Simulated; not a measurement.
Cu2O (Cuprite):

```
Cu O
1.0
     4.26000    0.00000    0.00000
     0.00000    4.26000    0.00000
     0.00000    0.00000    4.26000
Cu O
4 2
Direct
  0.75000 0.25000 0.75000
  0.75000 0.75000 0.25000
  0.25000 0.75000 0.75000
  0.25000 0.25000 0.25000
  0.50000 0.50000 0.50000
  0.00000 0.00000 0.00000
```

```yaml
Program: an electronic-structure code
Task: single point
Functional: PBEsol
Potentials_or_basis: built-in PAW
Cutoff: "420 eV (not typed: the program's choice for these potentials)"
k_mesh: 6 × 6 × 6
Occupations: fermi-dirac, width 0.05 eV
Spin: no spin polarisation
```

On this cell: pressure -3.2 GPa; largest force zero by symmetry; band gap on the k mesh 0.50 eV, direct.

The same run follows on a disturbed copy (atoms moved at random, drawn with an rms of 0.05 Å):

```
CELL_PARAMETERS angstrom
4.26000 0.00000 0.00000
0.00000 4.26000 0.00000
0.00000 0.00000 4.26000
ATOMIC_POSITIONS crystal
Cu 0.74916 0.23844 0.74106
Cu 0.74989 0.74585 0.23665
Cu 0.24438 0.75453 0.75575
Cu 0.25527 0.25484 0.24860
O 0.49676 0.50802 0.50465
O 0.99873 0.00252 0.99968
```

Task: What does the disturbed cell give?

Result: The energy moves by +5.6 meV/atom; pressure -3.2 GPa; largest force 0.547 eV/Å; band gap on the k mesh 0.50 eV, direct.

Forces in eV/Å, atoms in the order of the input:
```
Cu  -0.259  0.392 -0.137
Cu  -0.300 -0.177  0.421
Cu   0.298 -0.228 -0.254
Cu  -0.155 -0.050 -0.035
O    0.280 -0.174 -0.176
O    0.135  0.237  0.180
```

Stress tensor (GPa, compression positive):
```
-3.20 -0.60 -0.69
-0.60 -3.21  0.24
-0.69  0.24 -3.22
```

Caveats: the PAW data sets come from PBE, with cores solved anew for the run's functional, which leaves a small shift of forces and pressure.

A k mesh can miss the band edges.

Run times: of two timed runs behind this (PBEsol single point; inputs of 6 atoms), the shorter took 3.1 s of wall time and the longer 33 s, on one thread of Intel Xeon at 2.3 GHz. Launch command: `dft run input.yaml --threads 1 --pin off --max-ram 3584MiB --backend cpu --events-out ev --progress --plain --runs-dir out`. The hosts were shared, so the times are rough. The program was a development build.
